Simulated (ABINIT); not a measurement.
TePd, 4 atoms in the cell. It takes space group P6_3/mmc (No. 194, hexagonal). The conventional cell has a = 4.152 Å, b = 4.152 Å, c = 5.672 Å, α = 90.00°, β = 90.00°, γ = 120.00°. Te (site symmetry -6m2) is surrounded by 6 Pd at 2.79 Å. Pd (site symmetry -3m) has 6 Te at 2.79 Å and 2 Pd at 2.84 Å as nearest neighbours. 

* Program: ABINIT 10.8.3 (patched build)
* Task: relaxation of cell and atoms
* Functional: LDA
* Potentials or basis: JTH PAW LDA v2.0
* Cutoff: 599 eV
* k mesh: 7 × 7 × 5
* Occupations: fermi-dirac, width 0.05 eV
* Spin: no spin polarisation
* Cell freedom (optcell): 2
* Cutoff smearing ecutsm (Ha): 0.5
* Optimiser (ionmov): 2
* Force stop (Ha/bohr): 0.0001
* Fine-grid cutoff: 1197.3 eV

Potentials or basis: JTH PAW LDA v2.0.

Run with:

```sh
$ abinit run.abi > log 2>&1
```

Hardware: 1 thread of Arm Neoverse V2 (shared host).

Problem. How long does it take, and how much memory?

Solution. Wall time 8.2 min on 1 thread of Arm Neoverse V2, on a shared host, peak memory 0.22 GiB. Counts: scf iterations 81, mpi ranks 1, k points 24, bands 29, plane waves 3577, ion steps 5.
